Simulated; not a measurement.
## Screening insulators for a gate stack

Plane-wave DFT, PBE, scalar-relativistic PAW potentials, cutoff 420 eV, no spin-orbit coupling; no spin polarisation. Relaxed crystals; ε∞, Born charges and zone-centre modes by linear response, the static permittivity ε0 as ε∞ plus the sum over polar modes (harmonic, 0 K, means of the diagonal; stability checked at Γ only), gaps on the k mesh. A strong mode gives over 5 % of ε0 − ε∞. A star marks a structure that wasn't matched here to a measured phase, so it may never have been made and needn't be stable; unstarred phases aren't always the most stable ones.

```tsv
crystal	k mesh	gap (eV)	ε∞	largest Born charge (e)	lowest strong polar mode (cm⁻¹)	ε0
BN (F-43m)	12×12×12	4.46	4.61	1.91	1026	7.0
Al₃GaN₄ (P-43m)*	6×6×6	3.30	4.93	2.57	511	9.1
YOF (R-3m)	6×6×6	4.98	3.41	3.68	212	14.1
HfO₂ (Fm-3m)	8×8×8	3.75	5.30	5.54	216	41.4
ZrO₂ (Fm-3m)	8×8×8	3.32	5.81	5.75	220	48.3
MgO (Fm-3m)	10×10×10	4.46	3.24	2.00	365	11.2
```

The lattice part ε0 − ε∞ is a sum over polar modes of terms that go as (mode charge)²/(Mω² V), with M the moving mass and V the cell volume. Mω² is the mode's spring constant, so weak springs, large Born charges and dense packing raise it. It is largest in ZrO₂ (Fm-3m) (42.5), although YOF (R-3m) has the lowest strong polar mode: frequency alone doesn't decide, since heavy atoms lower it without weakening the springs, and small charges or a roomy cell weaken the response.

Question: How thick may each film be at an equivalent oxide thickness of 1 nm, and which holds back direct tunnelling best?

Answer: A film of permittivity κ = ε0 and thickness t has the capacitance of SiO₂ (κ = 3.9) of thickness t × 3.9/κ, so t = κ/3.9 nm: BN (F-43m) 1.8 nm, Al₃GaN₄ (P-43m)* 2.3 nm, YOF (R-3m) 3.6 nm, HfO₂ (Fm-3m) 10.6 nm, ZrO₂ (Fm-3m) 12.4 nm, MgO (Fm-3m) 2.9 nm. The tunnelling current falls as exp(−2t√(2m*Φ)/ħ), so at fixed capacitance the exponent goes as κ√(m*Φ). Band offsets and tunnelling masses weren't computed; with a barrier in proportion to the gap and equal masses the measure is κ√E_g: ZrO₂ (Fm-3m) 88, HfO₂ (Fm-3m) 80, YOF (R-3m) 31, MgO (Fm-3m) 24, Al₃GaN₄ (P-43m)* 17, BN (F-43m) 15. By it ZrO₂ (Fm-3m) and HfO₂ (Fm-3m) lead, within 10 % of each other and too close to part. A real choice also needs offsets of over 1 eV to both bands of the channel, stability against it, and few traps; Kohn–Sham gaps are too small and ε∞ somewhat too large, and films are often amorphous or of another phase. Values over 25 (HfO₂ (Fm-3m), ZrO₂ (Fm-3m)) rest on soft modes, whose harmonic frequency hangs on volume and functional, and can be off by tens of per cent or more; films over some 5 nm leak through traps and over the barrier rather than by direct tunnelling, and let the drain field fringe into a short channel. Cubic ZrO₂ and HfO₂ are high-temperature phases, unstable at the zone boundary at 0 K; the monoclinic phase has about half the permittivity.

Cost: about 7.1 core-minutes for the runs cited, on Intel Xeon Platinum 8259CL (Skylake/Cascade Lake), Arm Neoverse V1, AMD EPYC 9R45 (Zen 5) and other processors (shared hosts).